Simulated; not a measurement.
**Electric field gradients in KBaYSi2O7**

The cell is a Materials Project structure (computed, not necessarily an observed phase), atoms as given.

Space group P2_1/c (No. 14); a = 9.8855, b = 5.7873, c = 14.4049 Å, β = 117.00°.

```
site  Wyckoff  site symmetry       x       y       z
   K       4e              1  0.9935  0.7639  0.3617
  Ba       4e              1  0.4651  0.2690  0.3283
   Y       4e              1  0.2605  0.2405  0.0212
Si13       4e              1  0.6735  0.2283  0.6214
Si14       4e              1  0.1711  0.7450  0.6461
 O21       4e              1  0.7419  0.9993  0.8491
 O22       4e              1  0.5196  0.2423  0.6380
 O23       4e              1  0.2989  0.4650  0.9079
 O24       4e              1  0.9912  0.7603  0.0645
 O28       4e              1  0.1781  0.7969  0.7637
 O29       4e              1  0.3232  0.5805  0.4606
 O35       4e              1  0.7365  0.4616  0.8731
```

One atom of each set is listed.

All values are calculated (DFT, PBE, plane waves and PAW (field gradients read without the response of the frozen cores, which leaves them typically 4 to 6 % off), scalar-relativistic, 420 eV cutoff, Γ-centred 3×4×2 k-points, Fermi–Dirac smearing 0.02 eV), not measured.

Conventions: |V_zz| ≥ |V_yy| ≥ |V_xx|, η = (V_xx − V_yy)/V_zz, C_Q = eQV_zz/h.

K-41: I = 3/2, Q = 73.40 mb; 137Ba: I = 3/2, Q = 236.0 mb; ¹⁷O: I = 5/2, Q = -25.58 mb. Quadrupole moments are those of Pyykkö's year-2017 table.

| site | atoms | first shell | V_zz (10²¹ V/m²) | η | C_Q (MHz) |
| --- | --- | --- | --- | --- | --- |
| K | 4 | 9 O at 2.79–3.19 Å; also 1 Si at 3.19 Å | -1.73 | 0.81 | -3.07 |
| Ba | 4 | 9 O at 2.75–3.09 Å; also 1 O at 3.36 Å | -6.56 | 0.30 | -37.4 |
| Y | 4 | 6 O at 2.22–2.34 Å | -1.94 | 0.64 | – |
| Si13 | 4 | 4 O at 1.63–1.69 Å | 2.31 | 0.18 | – |
| Si14 | 4 | 4 O at 1.63–1.69 Å | 2.35 | 0.36 | – |
| O21 | 4 | 1 Si at 1.65 Å; also 1 Y at 2.34 Å, 1 K at 2.85 Å, 2 Ba at 2.90–2.94 Å | 5.04 | 0.06 | -3.12 |
| O22 | 4 | 1 Si at 1.65 Å; also 1 Y at 2.34 Å, 3 Ba at 2.86–3.03 Å | 4.82 | 0.18 | -2.98 |
| O23 | 4 | 1 Si at 1.64 Å, 1 Y at 2.25 Å, angle 146°; also 1 Ba at 2.75 Å, 1 K at 3.19 Å | 4.70 | 0.10 | -2.91 |
| O24 | 4 | 1 Si at 1.63 Å, 1 Y at 2.22 Å, angle 170°; also 3 K at 2.94–3.08 Å | 5.00 | 0.16 | -3.09 |
| O28 | 4 | 2 Si at 1.69 Å, angle 124°; also 2 K at 2.79–3.13 Å | 7.24 | 0.51 | -4.48 |
| O29 | 4 | 1 Si at 1.63 Å, 1 Y at 2.26 Å, angle 160°; also 1 Ba at 2.93 Å, 1 K at 3.09 Å | 4.80 | 0.10 | -2.97 |
| O35 | 4 | 1 Si at 1.65 Å, 1 Y at 2.29 Å, angle 147°; also 2 Ba at 2.80–3.09 Å, 1 K at 3.06 Å | 4.75 | 0.06 | -2.94 |

At O23, O29 and O35 V_zz points along the shorter of its two bonds, to Si (within 4°) in each case. At O21 and O22 V_zz points along its bond to Si (within 3°) in each case. At O24 V_zz points along the line of its two bonds (within 3°).

Y, Si have no stable isotope with a ground-state quadrupole moment in the table, so no C_Q is given.

Without spin–orbit coupling (the program notes it for Ba and Y) the gradients can shift by some per cent, and by up to a factor of two, as the program warns.

Timing: the run behind this (48 atoms in its input) took 2.3 min of wall time on one thread of Intel Xeon 6975P-C (Granite Rapids), with a peak memory of 2.1 GiB. Launch command: `dft run input.yaml --threads 1 --pin off --max-ram 3072MiB --backend cpu --events-out ev --progress --plain --runs-dir out`. The host was shared with other jobs. The program was a development build.
